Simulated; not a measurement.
SrMg₂Sb₂: input and output

Input file of the program:

```yaml
crystal:
  lattice:
    - [4.73909, 0.0, 0.0]
    - [-2.369545, 4.104173, 0.0]
    - [0.0, 0.0, 7.895122]
  atoms:
    - { symbol: Mg, position: [0.3333, 0.6667, 0.6286] }
    - { symbol: Mg, position: [0.6667, 0.3333, 0.3714] }
    - { symbol: Sb, position: [0.3333, 0.6667, 0.2571] }
    - { symbol: Sb, position: [0.6667, 0.3333, 0.7429] }
    - { symbol: Sr, position: [0.0, 0.0, 0.0] }
  symmetry: { tolerance: 0.0003 }
kpoints:
  mp_grid: { grid: [3, 3, 1], shift: [0, 0, 0] }
magnetization:
  spin_polarized: false
scf:
  occupations: { method: fermi_dirac }
hamiltonian:
  pseudopotentials: { kind: paw }
  xc: hse06
basis:
  ecutwfc: 420
  fft_grid_basis: typed
output:
  forces: true
  stress: true
  eigenvalues: true
  bader: true
  populations: true
  elf: true
  write_potential: true
  volumetric_format: npy
  dos:
    e_range: [-12, 8]
    de: 0.05
    projected: { site_lists: { Mg: [Mg], Sb: [Sb], Sr: [Sr] } }
    method: { smearing: { sigma: 0.1, scheme: gaussian } }
```

Excerpt of what it printed:

```
Free energy (F): -20376.8174 eV
Frozen-core exchange: fock
Harris-Foulkes:  -20376.8174 eV  (|F-HF|=6.66e-10)
Internal energy: -20376.8173 eV  (E = F + TS)
E sigma→0 (E₀):  -20376.8174 eV
Entropy (-TS):   -0.0002 eV (-0.038 meV/atom)
Fermi energy:    7.2392 eV
--- Forces (eV/Å), atoms counted from 1 ---
  atom   1  Mg     0.0000     0.0000    -0.0406
  atom   2  Mg     0.0000     0.0000     0.0406
  atom   3  Sb     0.0000     0.0000     0.0285
  atom   4  Sb     0.0000     0.0000    -0.0285
  atom   5  Sr     0.0000     0.0000     0.0000
--- Stress (GPa, compression-positive) ---
        0.5667       0.0000       0.0000
        0.0000       0.5667       0.0000
        0.0000       0.0000      -2.8415
  P = ⅓ Tr σ = -0.5694 GPa (-5.694 kbar)
```

Total energies depend on the potentials used, so only differences within one code and one set of settings carry meaning.

Origin: a database entry at a rescaled volume. Caveats: the exchange threshold is loose for a stress; the SCF threshold is loose for a stress; hybrid functional on a coarse k mesh.

Timing: the run behind this (5 atoms in its input) needed 26 s (wall time) on 2 threads (processor not recorded). The program was a development build.
